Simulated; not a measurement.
A crystal relaxed with r2SCAN in a PAW code has space group P4/mmm (No. 123) and a = 4.149 Å, c = 10.431 Å.

```json
{"atom": "Rb", "site": "1b", "x": "0.0000", "y": "0.0000", "z": "0.5000"}
{"atom": "Zn", "site": "4i", "x": "0.0000", "y": "0.5000", "z": "0.1572"}
{"atom": "Xx", "site": "2h", "x": "0.5000", "y": "0.5000", "z": "0.2887"}
{"atom": "Xx", "site": "1a", "x": "0.0000", "y": "0.0000", "z": "0.0000"}
```

The r2SCAN gap is direct at Γ: 0.29 eV. With HSE06 the gap is 0.70 eV and direct, at Γ. Meshes: r2SCAN 6×6×4, HSE06 4×4×2.

Question: Which element is Xx?
A. As
B. N
C. P
D. Bi

Answer: A. Xx is As: an 8-atom cell of RbZn4As3 from a published structure. Rb is surrounded by 8 As at 3.67 Å; Zn is surrounded by 4 As at 2.49–2.64 Å; As is surrounded by 4 Zn at 2.49 Å and 4 Rb at 3.67 Å; As is surrounded by 8 Zn at 2.64 Å.

Computed at 0 K without zero-point motion; spin polarisation is off.

Spin-orbit coupling is left out.

The meshes of the hybrids are coarse, so their gaps aren't converged to the digits shown.
